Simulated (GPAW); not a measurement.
A run of GPAW 26.7.0:

File run.py:

```python
from ase.filters import FrechetCellFilter
from ase.io import read, write
from ase.optimize import FIRE
from gpaw import GPAW, PW, setup_paths

setup_paths.insert(0, '.')

atoms = read('GaP.cif')

calc = GPAW(mode=PW(600),
            xc='WC',
            kpts={'size': (6, 6, 3), 'gamma': True},
            occupations={'name': 'fermi-dirac', 'width': 0.05},
            nbands=18,
            convergence={'density': 1e-06, 'energy': 1e-06, 'eigenstates': 1e-10},
            maxiter=150,
            txt='gpaw.txt')
atoms.calc = calc
opt = FIRE(FrechetCellFilter(atoms), trajectory='relax.traj', logfile='-')
done = opt.run(fmax=0.02, steps=60)
calc.write('gs.gpw')
write('result.traj', atoms)
print('Converged:', done)
print('Cell:', atoms.cell.cellpar().round(4))
print('Volume:', round(atoms.get_volume(), 4))
print(atoms.get_scaled_positions().round(5))
```

The input GaP.cif:

```cif
data_GaP
_cell_length_a 3.84171888
_cell_length_b 3.84171888
_cell_length_c 6.33293273
_cell_angle_alpha 90.00000000
_cell_angle_beta 90.00000000
_cell_angle_gamma 120.00000000
_space_group_name_H-M_alt 'P6_3mc'
_space_group_name_Hall 'P 6c -2c'
_space_group_IT_number 186
loop_
_space_group_symop_operation_xyz
'x,y,z'
'x-y,x,z+1/2'
'-y,x-y,z'
'-x,-y,z+1/2'
'-x+y,-x,z'
'y,-x+y,z+1/2'
'y,x,z+1/2'
'x,x-y,z'
'x-y,-y,z+1/2'
'-y,-x,z'
'-x,-x+y,z+1/2'
'-x+y,y,z'
loop_
_atom_site_label
_atom_site_type_symbol
_atom_site_symmetry_multiplicity
_atom_site_Wyckoff_symbol
_atom_site_fract_x
_atom_site_fract_y
_atom_site_fract_z
_atom_site_occupancy
Ga1 Ga 2 b 0.3333333333 0.6666666667 0.0000544900 1
P1 P 2 b 0.3333333333 0.6666666667 0.3739455100 1
```

Potentials or basis: PAW data sets generated in the run's folder for this functional, pw.

The run is started by

```console
$ gpaw-setup -f WC Ga P
$ OMP_NUM_THREADS=1 python run.py
```

Hardware: 1 thread of Arm Neoverse V1 (shared host).

How long does it take, and how much memory?

Wall time 95 s on 1 thread of Arm Neoverse V1, with other jobs on the host, peak memory 0.2 GiB. Counts: scf iterations 56, plane waves 2743, bands 18, k points 17, ion steps 6.
